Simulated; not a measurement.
**TaTiCN under changes of volume**

One of the cells (10.533 Å³/atom); the others are scaled copies at fixed shape and fractional positions:

```
Ta Ti N C
1.0
     1.54659    0.89292    5.08477
    -1.54659    0.89292    5.08477
     0.00000   -1.78584    5.08477
Ta Ti N C
1 1 1 1
Direct
  0.74694 0.74694 0.74694
  0.25439 0.25439 0.25439
  0.50071 0.50071 0.50071
  0.99796 0.99796 0.99796
```

The cell comes from a database or a generator and needn't be the stable form of this composition.

```yaml
Program: an electronic-structure code
Functional: PBEsol
Potentials_or_basis: all-electron LAPW, scalar-relativistic
Cutoff: 350 eV (chosen from the basis error)
Basis_error_allowed: 0.001 eV/atom
k_mesh: 10 × 10 × 10
Occupations: fermi-dirac, width 0.05 eV
Spin: no spin polarisation
```

| volume (Å³/atom) | energy over the lowest point (meV/atom) | pressure (GPa) | largest force (eV/Å) |
| --- | --- | --- | --- |
| 9.901 | ? | ? | ? |
| 10.112 | 0.15 | 3.5 | 0.283 |
| 10.322 | 0.00 | -3.1 | 0.191 |
| 10.533 | 7.97 | -8.9 | 0.108 |
| 10.744 | 23.24 | -14.2 | 0.138 |
| 10.954 | 45.07 | -18.9 | 0.217 |
| 11.165 | 72.77 | -23.1 | 0.289 |

What does the run at 9.901 Å³/atom give?

Energy over the lowest point 9.34 meV/atom; pressure 10.7 GPa; largest force 0.388 eV/Å.

Worked out: A Birch-Murnaghan fit of order 3 (a polynomial in V^(-2/3)) to the other rows has its minimum at 10.22 Å³/atom with B0 = V·E''(V) = 316 GPa and B' = 4.3 at fixed shape and positions, which overstates the stiffness. It gives 9.42 meV/atom at 9.901 Å³/atom, against the run's 9.34, and -dE/dV = 10.8 GPa, against 10.7.

Energies are extrapolated to zero smearing.

The runs don't all hold the same shells in valence.

Cost: 7 timed runs behind this (PBEsol single point; inputs of 4 atoms) took 98 s to 1.8 min of wall time each (median 1.8 min), on 2 threads of Arm Neoverse V2. Launch command: `dft run input.yaml --threads 2 --pin off --max-ram 8192MiB --backend cpu --events-out ev --progress --plain --runs-dir out`. The hosts were shared, and the program was a development build.
